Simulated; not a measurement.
Crystal: MoPt.

```
CELL_PARAMETERS angstrom
2.82147 0.00000 0.00000
-1.41074 2.44347 0.00000
0.00000 0.00000 4.52709
ATOMIC_POSITIONS crystal
Pt 0.33333 0.66667 0.50000
Mo 0.66667 0.33333 0.00000
```

The cell comes from a database or a generator and needn't be the stable form of this composition.

A run of the program on this cell left the log below. Logs are shortened: lines on timing, memory, paths and dates and some standing lists are left out, and cuts for length are marked.

```text
Warning: RAYON_NUM_THREADS=2 ignored (pool sized by the plan → 2); use --threads N
Engine: dft, aarch64-unknown-linux-gnu
Pseudopotentials: kind: paw
Pseudopotential: Pt, paw, valence charge 18, recommended cutoff 420 eV (normal), Pt.paw
Pseudopotential: Mo, paw, valence charge 14, recommended cutoff 420 eV (normal), Mo.paw
Functional definition: RPBE
  parameter kappa = 0.804
  parameter beta = 0.06672455060314922
  exchange = rpbe_x(kappa = kappa, mu = beta*pi^2/3)
  correlation = pbe_c(beta = beta)
Crystal: 2 atoms, lattice volume = 31.211 Å³
Basis set: ecut = 420 eV, 615 PW (Γ), exchange–correlation on 40×40×64 points (8 copies of the dense FFT grid, shifted against one another)
Bands: 20, of which v1, the nominal top of the filled ones, is band 16 counted from 1 (15 counted from 0)
Symmetry: 12 space group operations
Space group: P-6m2 (ITA 187), of the structure as read, at distance tolerance 3.1e-5 Å
k-points: 64 of 726 (time reversal used)
Non-local potential: Pt, projectors of the file, l = 0: 3, l = 1: 2, l = 2: 2, l = 3: 1
Non-local potential: Mo, projectors of the file, l = 0: 3, l = 1: 2, l = 2: 2, l = 3: 1
PAW form: soft (Blöchl's): semilocal exchange-correlation on the pseudo side does not see the compensation charge
PAW frozen core: Pt, regenerated for the run's functional, and the local potential with it (the file was generated under x = pbe(κ = 0.804, μ = 0.2195149727645171), c = pbe(β = 0.06672455060314922))
PAW frozen core: Mo, regenerated for the run's functional, and the local potential with it (the file was generated under x = pbe(κ = 0.804, μ = 0.2195149727645171), c = pbe(β = 0.06672455060314922))
PAW one-centre angular grid: Pt, 590 points (default); XC on 64 Gauss nodes
PAW one-centre angular grid: Mo, 590 points (default); XC on 64 Gauss nodes
Initial density: superposition of atomic densities (neutral atoms: chi_scale 0, normalization atom), corrected by the library's trained network
Initial wavefunctions: pseudopotential atomic-orbital guess
Functional: x = rpbe, c = pbe(β = 0.06672455060314922)
SCF iter   1: F=—  HF=-17500.132589 eV  |F-HF|=—  |Δ(HF+E_count)|=         —  Δρ=1.01e-2  dr2=2.55e-2  ethr=1.77e-3  ⟨swp⟩=4.8  Hψ=5155  notcnv=0
[... 67 lines left out ...]
SCF converged after 8 iterations
Free energy (F): -17500.136087 eV
Harris-Foulkes:  -17500.136087 eV  (|F-HF|=3.64e-12)
Internal energy: -17500.125042 eV  (E = F + TS)
E sigma→0 (E₀):  -17500.130565 eV
Entropy (-TS):   -0.011045 eV (-5.522 meV/atom)
Fermi energy:    21.855355 eV
--- Per-component energies (eV) ---
  E_band       = -207.049586
  E_kinetic    = 1077.119556
  E_local      = -2377.558247  (includes V_loc(G=0)·N_el)
  E_nonlocal   = 339.432876
  E_hartree    = 857.989512
  E_xc         = -445.775669
  E_vxc        = -531.843192  (∫ρ·V_xc dr)
  E_paw        = -12675.067964  (= ΣΔE_a)
  E_vpaw       = -430.179856  (= ΣTr[D̂ρ^β])
  E_aug_tail   = 0.000253  (compensation charges beyond the density's cutoff)
  E_ewald      = -4276.136955
  E_core_change = -0.128404  (= ΣΔE_core)
  E_smearing   = -0.011045  (= −TS)
  E_closure    = -0.000000  (closes the sum)
  Σ components = -17500.136087   (vs F -17500.136087, Δ=0.00e0)
--- Forces (eV/Å), atoms counted from 1 ---
  atom   1  Pt     0.00000000     0.00000000     0.00000000
  atom   2  Mo    -0.00000000    -0.00000000     0.00000000
  max |Σ_I F_I| component: 2.78e-17 eV/Å
--- Stress (GPa, compression-positive) ---
       -0.008250      -0.000000       0.000000
        0.000000      -0.008250       0.000000
        0.000000       0.000000      -0.003141
  P = ⅓ Tr σ = -0.0065 GPa (-0.065 kbar)
--- Band table (eV; the first three rows and the last of 64) ---
  k-point 0: bands = ["-77.0491", "-39.3382", "-31.4119", "-31.0705", "-31.0705", "-13.5061", "-12.8018", "-12.8018", "12.7211", "15.5887", "18.1573", "18.1573", "19.3891", "19.5405", "19.5405", "21.1644", "21.1644", "22.1164", "23.9265", "23.9265"]
  k-point 1: bands = ["-77.0491", "-39.3387", "-31.4101", "-31.0704", "-31.0704", "-13.5135", "-12.8019", "-12.8019", "12.9597", "15.6929", "18.1164", "18.1164", "19.1710", "19.4765", "19.4765", "21.3241", "21.3248", "21.3248", "23.9349", "23.9349"]
  k-point 2: bands = ["-77.0491", "-39.3399", "-31.4063", "-31.0704", "-31.0704", "-13.5284", "-12.8022", "-12.8022", "13.5255", "16.0002", "18.0512", "18.0512", "18.4257", "19.3333", "19.3333", "20.1721", "21.6916", "21.6916", "23.8976", "23.8976"]
  k-point 63: bands = ["-77.0304", "-39.1707", "-31.3683", "-31.3031", "-31.2467", "-13.5874", "-13.3960", "-13.3455", "16.5721", "16.6889", "17.2564", "17.4749", "18.1413", "19.9890", "20.7712", "21.4607", "22.1385", "24.0112", "27.5159", "29.2222"]
--- Relaxed structure (4 steps of the walk, 3 accepted, 1 SCFs on fresh bases) ---
  F+E_penalty+E_count = -17500.13608705 eV   max|allowed force component| = 4.163e-17 eV/Å   (the final SCF, on the basis selected at the relaxed cell)
  cell:  # Å, volume = 31.4351 Å³
    - [2.8241957149602417, -7.363846595175173e-33, 0.0]
    - [-1.4120978574801208, 2.445825234414724, 0.0]
    - [0.0, 0.0, 4.550877971869511]
  atoms:
    - { symbol: Pt, position: [0.3333333333333333, 0.6666666666666666, 0.5] }
    - { symbol: Mo, position: [0.6666666666666667, 0.33333333333333326, 0.0] }
```

What input gives this log?

Relaxation of cell and atoms with RPBE, no spin polarisation. The files as run (others can give the same):

input.yaml
```yaml
crystal:
  lattice:
    - [2.8214747274, 0.0, 0.0]
    - [-1.4107373637, 2.44346879, 0.0]
    - [0.0, 0.0, 4.527088]
  atoms:
    - { symbol: Pt, position: [0.3333333333, 0.6666666667, 0.5] }
    - { symbol: Mo, position: [0.6666666667, 0.3333333333, 0.0] }
hamiltonian:
  xc: rpbe
  pseudopotentials: { kind: paw }
kpoints:
  mp_grid: { grid: [11, 11, 6] }
scf:
  occupations: { method: fermi_dirac, width: 0.05 }
output:
  forces: true
  stress: true
  eigenvalues: true
  write_density: true
  write_potential: true
  elf: true
  volumetric_format: npy
relax:
  f_tol: 0.01
  max_steps: 40
  cell: { stress_tol: 0.05 }
```

Potentials or basis: built-in PAW.
The run is started by
```console
$ dft run input.yaml --threads 2 --pin off --max-ram 5632MiB --backend cpu --events-out ev --progress --plain --runs-dir out
```

Caveat: the plane-wave basis is chosen anew once the cell has moved, so the energies of steps on either side of that aren't comparable; the PAW data sets come from PBE, with cores solved anew for the run's functional, which leaves a small shift of forces and pressure.

Cost: the RPBE cell relaxation behind this (2 atoms in its input) took 19 s on 2 threads of Arm Neoverse N1, with a peak memory of 0.35 GiB. The host was shared with other jobs. The program was a development build.
